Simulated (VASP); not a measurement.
TiSeS:

```xyz
3
Lattice="3.4883 0.0000 0.0000 -1.7441 3.0209 0.0000 0.0000 0.0000 6.1819" Properties=species:S:1:pos:R:3 pbc="T T T"
Se    1.7441    1.0070    1.5035
Ti    0.0000    2.0140    6.0952
S     0.0000    0.0000    4.7651
```

The cell comes from a database or a generator and needn't be the stable form of this composition.

- Program: VASP 6.6.1
- Task: single point
- Functional: PBE
- Potentials or basis: VASP PAW PBE potentials, release 64 (Se, Ti_sv, S)
- Cutoff: 520 eV
- k mesh: 9 × 9 × 5
- Occupations: fermi-dirac, width 0.05 eV
- Spin: no spin polarisation

On this cell: pressure 0.7 GPa; largest force 0.267 eV/Å; band gap on the k mesh none (metal or under the smearing width).

The same run follows on a disturbed copy (atoms moved at random, drawn with an rms of 0.05 Å):

```
CELL_PARAMETERS angstrom
3.48827 0.00000 0.00000
-1.74413 3.02093 0.00000
0.00000 0.00000 6.18189
ATOMIC_POSITIONS crystal
Se 0.66713 0.32169 0.24396
Ti 0.32515 0.65687 0.99346
S 0.01383 0.02434 0.77110
```

Problem. What changes?

Solution. The energy (extrapolated to zero smearing) moves by +14.7 meV/atom; pressure 1.0 GPa; largest force 0.675 eV/Å; band gap on the k mesh none (metal or under the smearing width).

Forces on the atoms (eV/Å):
```
Se  -0.084  0.249  0.550
Ti   0.067  0.216 -0.636
S    0.016 -0.464  0.087
```

Stress tensor (GPa, compression positive):
```
-0.34  0.13 -0.37
 0.13  0.99  2.46
-0.37  2.46  2.36
```

Caveats: this functional lacks dispersion, which binds the layers, so the pressure and a relaxed spacing across them are unreliable (some runs).

Time and hardware: of two timed runs behind this (PBE single point; inputs of 3 atoms), the shorter took 85 s of wall time and the longer 4.6 min, on one MPI rank of Intel Xeon Platinum 8488C (Sapphire Rapids). Launch command: `mpirun -np 1 vasp_std > vasp.out`. The hosts were shared with other jobs.
